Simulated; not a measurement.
Runs of the program on Hf. The structure is cubic, space group Fm-3m (No. 225). The conventional cell has a = 4.440 Å, b = 4.440 Å, c = 4.440 Å, α = 90.00°, β = 90.00°, γ = 90.00°. Hf (site symmetry m-3m) is surrounded by 12 Hf at 3.14 Å. This isn't the form of Hf at room conditions, which is hcp.

```csv
task,level,cell,k mesh,gap on the mesh (eV),pressure (GPa),relaxed volume (Å³/atom)
relaxation of cell and atoms,revPBE+D3(BJ),relaxed,10 × 10 × 10,none,0.0,21.70
relaxation of cell and atoms,RPBE+D4,relaxed,10 × 10 × 10,none,0.0,(b)
relaxation of cell and atoms,PBEsol+D4,relaxed,10 × 10 × 10,none,0.0,21.37
phonons,LDA,as given,7 × 7 × 7,none,-,-
relaxation of cell and atoms,BLYP+D3(BJ),relaxed,10 × 10 × 10,none,0.0,(a)
relaxation of cell and atoms,BLYP+D4,relaxed,10 × 10 × 10,none,0.0,22.51
relaxation of cell and atoms,revPBE+D4,relaxed,10 × 10 × 10,none,0.0,22.56
relaxation of cell and atoms,RPBE+D3(BJ),relaxed,10 × 10 × 10,none,0.0,17.99
```

Alike in all rows: potentials or basis built-in PAW; no spin polarisation; cutoff (eV) 420; smearing fermi-dirac 0.05 eV.

Problem. Fill in the values left out.

Solution. (a) 21.31; (b) 22.64.

Caveats: the PAW data sets come from PBE, with cores solved anew for the run's functional, which leaves a small shift of forces and pressure; the plane-wave basis is chosen anew once the cell has moved, so the energies of steps on either side of that aren't comparable (some runs); pairwise dispersion overbinds metals, which lowers pressure and volume (some runs); the volume moved by over 15 % (some runs); the volume moved by -18 % from the deposited cell, more than functionals usually miss (some runs).

A k mesh can miss the band edges, and the runs leave out spin-orbit coupling on Hf.

A gap of «none» marks a metal or a gap under the smearing width.

Runs at the PBE level aren't shown here.

Time and hardware: 8 timed runs behind this needed 2.1 to 5.1 s of wall time each (median 4.1 s), on 2 threads of Arm Neoverse V1. Of these: LDA phonon run, 2.1 s; revPBE+D3(BJ) cell relaxation, 3.2 s; BLYP+D3(BJ) cell relaxation, 4.1 s; BLYP+D4 cell relaxation, 4.1 s; RPBE+D4 cell relaxation, 4.2 s; RPBE+D3(BJ) cell relaxation, 5.1 s. Launch command: `dft run input.yaml --threads 2 --pin off --max-ram 5632MiB --backend cpu --events-out ev --progress --plain --runs-dir out`. Each time covers all that its run computed. The hosts were shared with other jobs. The program was a development build.
